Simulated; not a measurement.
**HgTe with oxygen replacing Te: Gradients around a point defect**

Defect: oxygen replacing Te, neutral cell, 24 atoms; a supercell of HgTe (space group P3_221) built from a Materials Project structure (computed, not necessarily an observed phase), with all atoms left at the host's positions.

Space group C2 (No. 5); a = 16.1528, b = 9.3259, c = 10.4080 Å.

```csv
site,Wyckoff,site symmetry,x,y,z
Hg1,2a,2,0.0000,0.3442,0.0000
Hg2,4c,1,0.7500,0.5942,0.0000
Hg4,2a,2,0.0000,0.8442,0.0000
Hg5,4c,1,0.0779,0.0779,0.6667
Hg6,4c,1,0.8279,0.3279,0.6667
Hg7,4c,1,0.3279,0.3279,0.6667
Hg8,4c,1,0.0779,0.5779,0.6667
O,2b,2,0.0000,0.2569,0.5000
Te14,4c,1,0.7500,0.5069,0.5000
Te16,2b,2,0.0000,0.7569,0.5000
Te17,4c,1,0.1216,0.1216,0.1667
Te18,4c,1,0.8716,0.3716,0.1667
Te19,4c,1,0.3716,0.3716,0.1667
Te20,4c,1,0.1216,0.6216,0.1667
```

One atom of each set is listed; the run and its k-mesh use a cell of 24 atoms with edges of 9.33, 9.33, 10.41 Å.

Computed with an electronic-structure code: DFT, PBE, plane waves and PAW, scalar-relativistic, 420 eV cutoff, Γ-centred 3×3×2 k-points, Fermi–Dirac smearing 0.01 eV.

C_Q = eQV_zz/h, which is 24.18 MHz for Q = 1 b and V_zz = 10²¹ V/m²; η = (V_xx − V_yy)/V_zz.

Moments used: Q(17O) = -25.58 mb; Q(201Hg) = 387.0 mb. A dash for C_Q marks nuclei without such a moment.

The last gradient column comes from a run on the pure host: its own cell of 6 atoms at the same lattice, PBE, 8×8×4 k-points, atoms as given. Small differences can come from the two k-meshes.

Q: What gradients do the nuclei at and around the defect feel?

A: The run is not spin-polarised.

```
site  atoms alike  distance (Å)  to the next image (Å)  V_zz (10²¹ V/m²)     η  C_Q (MHz)  V_zz (η) in the pure host
   O            1          0.00                   9.33            -11.90  0.15       7.36            Te -37.5 (0.58)
 Hg5            2          2.72                   7.65             -24.0  0.20       -224               -42.4 (0.09)
 Hg6            2          3.34                   6.86             -45.1  0.25       -422               -42.4 (0.09)
 Hg8            2          3.68                   6.68             -42.6  0.10       -398               -42.4 (0.09)
Te17            2          4.18                   7.32             -38.7  0.57          –               -37.5 (0.58)
Te18            2          4.18                   7.32             -34.6  0.61          –               -37.5 (0.58)
Te19            2          5.41                   7.01             -41.5  0.56          –               -37.5 (0.58)
 Hg2            2          6.76                   6.76             -41.7  0.09       -390               -42.4 (0.09)
```

The nearest sites are listed, then the nearest (where missing) and the farthest of each element: 8 of 14 sites, with |V_zz| up to 42.6 on the others.

Against the pure host, among the host's own atoms, the gradient tensor moves most on Hg5 at 2.72 Å, by 19.42 along its most changed direction (V_zz from -42.4 to -24.0); on Hg2, the farthest listed (6.76 Å), it moves by 0.66.

The impurity has 2 Hg at 2.72 Å, angle 104°; also 2 Hg at 3.34 Å.

The defect repeats with the cell of 24 atoms, so it feels its images. Hg2 lies about as near to a second image as to the first, so V_zz and η there (zeros too) aren't those beside a lone defect. Spin–orbit coupling is left out, which by the program's warning shifts gradients at and beside heavy atoms such as Hg by some per cent, and by up to a factor of two. The neighbours have not yet relaxed around the defect (largest force 1.9 eV/Å), and relaxing can change the values around it severalfold.

Run times: of two timed runs behind this (inputs of 6 to 24 atoms), the shorter took 48 s of wall time and the longer 91 s, on 1 to 4 threads of Arm Neoverse V1 or Arm Neoverse V2. Launch command of the longer: `dft run input.yaml --threads 4 --pin off --max-ram 8192MiB --backend cpu --events-out ev --progress --plain --runs-dir out`. The machines were shared, and the program was a development build.
